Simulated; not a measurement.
Crystal: MnS.

```xyz
2
Lattice="0.0000 2.6045 2.6045 2.6045 0.0000 2.6045 2.6045 2.6045 0.0000" Properties=species:S:1:pos:R:3 pbc="T T T"
Mn    0.0000    0.0000    0.0000
S     2.6045    2.6045    2.6045
```

* Program: an electronic-structure code
* Task: relaxation of cell and atoms
* Functional: PBEsol
* Dispersion: D4
* Potentials or basis: built-in PAW
* Cutoff: 420 eV (not typed: the program's choice for these potentials)
* k mesh: 9 × 9 × 9
* Occupations: fermi-dirac, width 0.05 eV
* Spin: collinear spin, ferromagnetic start
* Starting moments: [4.0, 0.0] μB

At the start: volume 17.67 Å³/atom.

**Question.** How do energy, volume and symmetry change on relaxing?

**Answer.** It ends after 7 steps and the volume is 14.45 Å³/atom (-18.2 %); space group Fm-3m (No. 225, to 0.05 Å); moment 3.94 μB per cell.

The path:
```tsv
step	energy change (eV)	largest force (eV/Å)	volume (Å³)
1	0.0000	0.0000	35.33
2	-0.1611	0.0000	31.83
3	-0.2155	0.0000	27.88
4	-0.2249	0.0000	29.35
5	-0.2272	0.0000	28.78
6	-0.2273	0.0000	28.90
7	-0.2261	0.0000	28.90
```

Final structure:
```cif
data_structure
_symmetry_space_group_name_H-M 'P 1'
_symmetry_Int_Tables_number 1
_cell_length_a 3.4446
_cell_length_b 3.4446
_cell_length_c 3.4446
_cell_angle_alpha 60.000
_cell_angle_beta 60.000
_cell_angle_gamma 60.000
_cell_volume 28.90
loop_
_atom_site_label
_atom_site_type_symbol
_atom_site_fract_x
_atom_site_fract_y
_atom_site_fract_z
_atom_site_occupancy
Mn1 Mn 0.00000 0.00000 0.00000 1
S1 S 0.50000 0.50000 0.50000 1
```

Caveat: the volume moved by over 15 %; the plane-wave basis is chosen anew once the cell has moved, so the energies of steps on either side of that aren't comparable; the volume moved by -18 % from the deposited cell, more than functionals usually miss; a cell with one magnetic atom can't hold antiferromagnetic order, which such compounds often take; pairwise dispersion overbinds metals, which lowers pressure and volume; the PAW data sets come from PBE, with cores solved anew for the run's functional, which leaves a small shift of forces and pressure.

Timing: the PBEsol+D4 cell relaxation behind this (2 atoms in its input) took 14 s on 2 threads of Arm Neoverse V1, with a peak memory of 0.33 GiB. Command: `dft run input.yaml --threads 2 --pin off --max-ram 5632MiB --backend cpu --events-out ev --progress --plain --runs-dir out`. The host was shared, so the time is rough. The program was a development build.
